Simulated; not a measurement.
# Ge (Fd-3m): further runs

One crystal, Ge, is run at these levels: rPW86-PBE; tasks: single point, equation of state.

All numbers are computed with an electronic-structure code; they aren't measurements. Logs are shortened: lines on timing, memory, paths and dates and some standing lists are left out, and cuts for length are marked.

**1. The structure**

It takes space group Fd-3m (No. 227, cubic). The conventional cell has a = 5.658 Å, b = 5.658 Å, c = 5.658 Å, α = 90.00°, β = 90.00°, γ = 90.00°. Around Ge (site symmetry -43m) lie 4 Ge at 2.45 Å.

**2. Single point, rPW86-PBE, 21.28 Å³/atom (volume scaled by 0.94)**

input.yaml

```yaml
crystal:
  lattice:
    - [0.0, 2.7711609388, 2.7711609388]
    - [2.7711609388, 0.0, 2.7711609388]
    - [2.7711609388, 2.7711609388, 0.0]
  atoms:
    - { symbol: Ge, position: [0.75, 0.75, 0.75] }
    - { symbol: Ge, position: [0.5, 0.5, 0.5] }
hamiltonian:
  xc: { exchange: rpw86, correlation: pbe }
  pseudopotentials: { kind: paw }
kpoints:
  mp_grid: { grid: [8, 8, 8] }
scf:
  occupations: { method: fermi_dirac, width: 0.05 }
output:
  forces: true
  stress: true
  eigenvalues: true
  write_density: true
  write_potential: true
  elf: true
  volumetric_format: npy
```

Potentials or basis: built-in PAW.

Run with:

```sh
> dft run input.yaml --threads 2 --pin off --max-ram 5120MiB --backend cpu --events-out ev --progress --plain --runs-dir out
```

The program printed:

```text
Warning: RAYON_NUM_THREADS=2 ignored (pool sized by the plan → 2); use --threads N
Engine: dft, aarch64-unknown-linux-gnu
Pseudopotentials: kind: paw
Pseudopotential: Ge, paw, valence charge 14, recommended cutoff 420 eV (normal), Ge.paw
Functional definition: unnamed
  exchange = rpw86_x
  correlation = pbe_c
Crystal: 2 atoms, lattice volume = 42.561 Å³
Basis set: ecut = 420 eV, 869 PW (Γ), exchange–correlation on 54×54×54 points (8 copies of the dense FFT grid, shifted against one another)
Bands: 18, of which v1, the nominal top of the filled ones, is band 14 counted from 1 (13 counted from 0)
Symmetry: 48 space group operations
Space group: Fd-3m (ITA 227), of the structure as read, at distance tolerance 3.5e-5 Å
k-points: 29 of 512
Non-local potential: Ge, projectors of the file, l = 0: 2, l = 1: 2, l = 2: 3, l = 3: 1
PAW form: soft (Blöchl's): semilocal exchange-correlation on the pseudo side does not see the compensation charge
PAW frozen core: Ge, regenerated for the run's functional, and the local potential with it (the file was generated under x = pbe(κ = 0.804, μ = 0.2195149727645171), c = pbe(β = 0.06672455060314922))
PAW one-centre angular grid: Ge, 590 points (default); XC on 64 Gauss nodes
Initial density: superposition of atomic densities (neutral atoms: chi_scale 0, normalization atom), corrected by the library's trained network
Initial wavefunctions: pseudopotential atomic-orbital guess
Functional: x = rpw86, c = pbe(β = 0.06672455060314922)
SCF iter   1: F=—  HF=-8652.607082 eV  |F-HF|=—  |Δ(HF+E_count)|=         —  Δρ=6.31e-3  dr2=7.54e-3  ethr=1.77e-3  ⟨swp⟩=6.0  Hψ=2525  notcnv=0
preconditioner: auto → none  [insulator: Δε(μ)=0.358 eV  Ē_g=23.632 eV  σ=0.050 eV  W_gap=0.94  n_scr=14 (ndim 8)  ℏωp=30.1 eV  f_vac=0.053  D(μ)=0.02/eV (n_scr^D=0)  ε∞_Penn≈2.6]
SCF iter   2: F=—  HF=-8652.597008 eV  |F-HF|=—  |Δ(HF+E_count)|=   1.01e-2  Δρ=2.15e-3  dr2=1.34e-3  ethr=2.69e-5  ⟨swp⟩=2.0  Hψ=1075  notcnv=0
SCF iter   3: F=—  HF=-8652.596445 eV  |F-HF|=—  |Δ(HF+E_count)|=   5.63e-4  Δρ=6.29e-4  dr2=5.48e-5  ethr=4.78e-6  ⟨swp⟩=2.0  Hψ=638  notcnv=0
SCF iter   4: F=—  HF=-8652.596453 eV  |F-HF|=—  |Δ(HF+E_count)|=   7.36e-6  Δρ=1.21e-4  dr2=2.97e-6  ethr=1.96e-7  ⟨swp⟩=2.0  Hψ=864  notcnv=0
iter 5 did not close the SCF: its close was put off for the readings that it lacked (scf_convergence_deferred on its scf_iter line)
SCF iter   5: F=-8652.596453 eV  HF=-8652.596453 eV  |F-HF|=1.46e-7  |Δ(HF+E_count)|=   5.62e-7  Δρ=2.03e-5  dr2=7.21e-8  ethr=1.06e-8  ⟨swp⟩=2.0  Hψ=930  notcnv=0
SCF iter   6: F=-8652.596453 eV  HF=-8652.596453 eV  |F-HF|=5.84e-10  |Δ(HF+E_count)|=   5.87e-8  Δρ=1.05e-6  dr2=2.94e-10  ethr=2.58e-10  ⟨swp⟩=5.0  Hψ=2895  notcnv=0
SCF 1 converged in 6 iterations: F = -8652.596453 eV  dr2 = 2.94e-10
SCF converged after 6 iterations
Free energy (F): -8652.596453 eV
Harris-Foulkes:  -8652.596453 eV  (|F-HF|=5.84e-10)
Internal energy: -8652.596221 eV  (E = F + TS)
E sigma→0 (E₀):  -8652.596337 eV
Entropy (-TS):   -0.000232 eV (-0.116 meV/atom)
Fermi energy:    9.682394 eV
--- Per-component energies (eV) ---
  E_band       = -273.424165
  E_kinetic    = 226.529916
  E_local      = -4840.014183  (includes V_loc(G=0)·N_el)
  E_nonlocal   = 827.713098
  E_hartree    = 2135.802735
  E_xc         = -154.404257
  E_vxc        = -130.587278  (∫ρ·V_xc dr)
  E_paw        = -4103.328071  (= ΣΔE_a)
  E_vpaw       = -628.670700  (= ΣTr[D̂ρ^β])
  E_aug_tail   = 0.000790  (compensation charges beyond the density's cutoff)
  E_ewald      = -2743.132721
  E_core_change = -1.763528  (= ΣΔE_core)
  E_smearing   = -0.000232  (= −TS)
  E_closure    = 0.000000  (closes the sum)
  Σ components = -8652.596453   (vs F -8652.596453, Δ=0.00e0)
--- Forces (eV/Å), atoms counted from 1 ---
  atom   1  Ge     0.00000000    -0.00000000    -0.00000000
  atom   2  Ge     0.00000000     0.00000000    -0.00000000
  max |Σ_I F_I| component: 2.04e-16 eV/Å
--- Stress (GPa, compression-positive) ---
       12.478939      -0.000000      -0.000000
        0.000000      12.478939      -0.000000
        0.000000      -0.000000      12.478939
  P = ⅓ Tr σ = 12.4789 GPa (124.789 kbar)
--- Band table (eV; the first three rows and the last of 29) ---
  k-point 0: bands = ["-15.2927", "-15.2927", "-15.2927", "-15.2549", "-15.2549", "-15.0019", "-15.0019", "-15.0019", "-14.9847", "-14.9847", "-3.7600", "9.5269", "9.5269", "9.5269", "9.9518", "12.1403", "12.1403", "12.1403"]
  k-point 1: bands = ["-15.3029", "-15.3029", "-15.2898", "-15.2406", "-15.2406", "-15.0160", "-15.0160", "-15.0054", "-14.9728", "-14.9728", "-3.5591", "7.1892", "9.1674", "9.1674", "10.7847", "12.6168", "12.6168", "13.2124"]
  k-point 2: bands = ["-15.3148", "-15.3148", "-15.2829", "-15.2200", "-15.2200", "-15.0323", "-15.0323", "-15.0139", "-14.9605", "-14.9605", "-2.9750", "4.6851", "8.5854", "8.5854", "10.3678", "13.2748", "13.2748", "15.4917"]
  k-point 28: bands = ["-15.3495", "-15.3495", "-15.1839", "-15.1839", "-15.1261", "-15.1261", "-15.0867", "-15.0867", "-14.9207", "-14.9207", "0.4598", "0.4598", "5.3724", "5.3724", "14.0953", "14.0953", "14.3601", "14.3601"]
```

Wall time 0.78 s (2 threads of Arm Neoverse V2, shared host); peak memory 0.3 GiB.

What came out:

```yaml
Free_energy: -8652.5965 eV
Pressure: 12.5 GPa
Band_gap_on_the_k_mesh: 0.34 eV, indirect (least direct gap 0.42 eV)
```

Caveat: the PAW data sets come from PBE, with cores solved anew for the run's functional, which leaves a small shift of forces and pressure.

**3. Single point, rPW86-PBE, 21.73 Å³/atom (volume scaled by 0.96)**

input.yaml

```yaml
crystal:
  lattice:
    - [0.0, 2.7906767997, 2.7906767997]
    - [2.7906767997, 0.0, 2.7906767997]
    - [2.7906767997, 2.7906767997, 0.0]
  atoms:
    - { symbol: Ge, position: [0.75, 0.75, 0.75] }
    - { symbol: Ge, position: [0.5, 0.5, 0.5] }
hamiltonian:
  xc: { exchange: rpw86, correlation: pbe }
  pseudopotentials: { kind: paw }
kpoints:
  mp_grid: { grid: [8, 8, 8] }
scf:
  occupations: { method: fermi_dirac, width: 0.05 }
output:
  forces: true
  stress: true
  eigenvalues: true
```

Potentials or basis: built-in PAW.

Run with:

```sh
> dft run input.yaml --threads 2 --pin off --max-ram 5120MiB --backend cpu --events-out ev --progress --plain --runs-dir out
```

Run time: 0.64 s. Hardware: 2 threads of Arm Neoverse V2, shared host; peak memory 0.29 GiB.

The run converged. Its results:

```
Free energy            : -8652.6608 eV
Pressure               : 10.3 GPa
Band gap on the k mesh : 0.22 eV, direct
```

Caveat: the PAW data sets come from PBE, with cores solved anew for the run's functional, which leaves a small shift of forces and pressure.

**4. Single point, rPW86-PBE, 22.19 Å³/atom (volume scaled by 0.98)**

Changes to input.yaml since step 3:

```diff
@@ -2,5 +2,5 @@
   lattice:
-    - [0.0, 2.7906767997, 2.7906767997]
-    - [2.7906767997, 0.0, 2.7906767997]
-    - [2.7906767997, 2.7906767997, 0.0]
+    - [0.0, 2.8099234548, 2.8099234548]
+    - [2.8099234548, 0.0, 2.8099234548]
+    - [2.8099234548, 2.8099234548, 0.0]
   atoms:
```

Run with:

```sh
> dft run input.yaml --threads 2 --pin off --max-ram 5120MiB --backend cpu --events-out ev --progress --plain --runs-dir out
```

It took 0.64 s on 2 threads of Arm Neoverse V2, shared host; peak memory 0.29 GiB.

It converged, with:

```yaml
Free_energy: -8652.7139 eV
Pressure: 8.5 GPa
Band_gap_on_the_k_mesh: none (metal or under the smearing width)
```

Caveat: the PAW data sets come from PBE, with cores solved anew for the run's functional, which leaves a small shift of forces and pressure.

**5. Single point, rPW86-PBE, 22.64 Å³/atom**

Changes to input.yaml since step 4:

```diff
@@ -2,5 +2,5 @@
   lattice:
-    - [0.0, 2.8099234548, 2.8099234548]
-    - [2.8099234548, 0.0, 2.8099234548]
-    - [2.8099234548, 2.8099234548, 0.0]
+    - [0.0, 2.82891, 2.82891]
+    - [2.82891, 0.0, 2.82891]
+    - [2.82891, 2.82891, 0.0]
   atoms:
@@ -19 +19,5 @@
   eigenvalues: true
+  write_density: true
+  write_potential: true
+  elf: true
+  volumetric_format: npy
```

Run with:

```sh
> dft run input.yaml --threads 2 --pin off --max-ram 5120MiB --backend cpu --events-out ev --progress --plain --runs-dir out
```

It took 0.81 s on 2 threads of Arm Neoverse V2, shared host; peak memory 0.3 GiB.

It converged, with:

| Quantity | Value |
| --- | --- |
| Free energy | -8652.7571 eV |
| Pressure | 6.8 GPa |
| Band gap on the k mesh | none (metal or under the smearing width) |

Caveat: the PAW data sets come from PBE, with cores solved anew for the run's functional, which leaves a small shift of forces and pressure.

**6. Single point, rPW86-PBE, 23.09 Å³/atom (volume scaled by 1.02)**

Changes to input.yaml since step 5:

```diff
@@ -2,5 +2,5 @@
   lattice:
-    - [0.0, 2.82891, 2.82891]
-    - [2.82891, 0.0, 2.82891]
-    - [2.82891, 2.82891, 0.0]
+    - [0.0, 2.8476450493, 2.8476450493]
+    - [2.8476450493, 0.0, 2.8476450493]
+    - [2.8476450493, 2.8476450493, 0.0]
   atoms:
@@ -19,5 +19 @@
   eigenvalues: true
-  write_density: true
-  write_potential: true
-  elf: true
-  volumetric_format: npy
```

Potentials or basis: built-in PAW.

Run with:

```sh
> dft run input.yaml --threads 2 --pin off --max-ram 5120MiB --backend cpu --events-out ev --progress --plain --runs-dir out
```

It took 0.65 s on 2 threads of Arm Neoverse V2, shared host; peak memory 0.29 GiB.

The run converged. Its results:

| Quantity | Value |
| --- | --- |
| Free energy | -8652.7911 eV |
| Pressure | 5.3 GPa |
| Band gap on the k mesh | none (metal or under the smearing width) |

Caveat: the PAW data sets come from PBE, with cores solved anew for the run's functional, which leaves a small shift of forces and pressure.

**7. Single point, rPW86-PBE, 23.54 Å³/atom (volume scaled by 1.04)**

Changes to input.yaml since step 6:

```diff
@@ -2,5 +2,5 @@
   lattice:
-    - [0.0, 2.8476450493, 2.8476450493]
-    - [2.8476450493, 0.0, 2.8476450493]
-    - [2.8476450493, 2.8476450493, 0.0]
+    - [0.0, 2.8661367691, 2.8661367691]
+    - [2.8661367691, 0.0, 2.8661367691]
+    - [2.8661367691, 2.8661367691, 0.0]
   atoms:
```

Run with:

```sh
> dft run input.yaml --threads 2 --pin off --max-ram 5120MiB --backend cpu --events-out ev --progress --plain --runs-dir out
```

Wall time 0.64 s (2 threads of Arm Neoverse V2, shared host); peak memory 0.3 GiB.

Results (log left out):

* Free energy: -8652.8168 eV
* Pressure: 3.9 GPa
* Band gap on the k mesh: none (metal or under the smearing width)

Caveat: the PAW data sets come from PBE, with cores solved anew for the run's functional, which leaves a small shift of forces and pressure.

**8. Single point, rPW86-PBE, 24.00 Å³/atom (volume scaled by 1.06)**

Changes to input.yaml since step 7:

```diff
@@ -2,5 +2,5 @@
   lattice:
-    - [0.0, 2.8661367691, 2.8661367691]
-    - [2.8661367691, 0.0, 2.8661367691]
-    - [2.8661367691, 2.8661367691, 0.0]
+    - [0.0, 2.8843929095, 2.8843929095]
+    - [2.8843929095, 0.0, 2.8843929095]
+    - [2.8843929095, 2.8843929095, 0.0]
   atoms:
```

Run with:

```sh
> dft run input.yaml --threads 2 --pin off --max-ram 5120MiB --backend cpu --events-out ev --progress --plain --runs-dir out
```

It took 0.66 s on 2 threads of Arm Neoverse V2, shared host; peak memory 0.3 GiB.

The run converged. Its results:

| Item | Value |
| --- | --- |
| Free energy | -8652.8352 eV |
| Pressure | 2.6 GPa |
| Band gap on the k mesh | none (metal or under the smearing width) |

Caveat: the PAW data sets come from PBE, with cores solved anew for the run's functional, which leaves a small shift of forces and pressure.

**9. Equation of state, rPW86-PBE**

Potentials or basis: built-in PAW.

No new run: the results of the series are fitted here.

Results:

* Equilibrium volume: 25.12 Å³/atom (rough: see the caveat)
* Bulk modulus: 52 GPa (rough)

Energy against volume, from the lowest point:
```
volume (Å³/atom)  energy (meV/atom)
          21.281             119.38
          21.733              87.20
          22.186              60.65
          22.639              39.06
          23.092              22.06
          23.545               9.19
          23.997               0.00
```

Caveat: the potentials were made for another functional, which shifts forces and pressure; the minimum lies near or beyond the end of the volumes run.
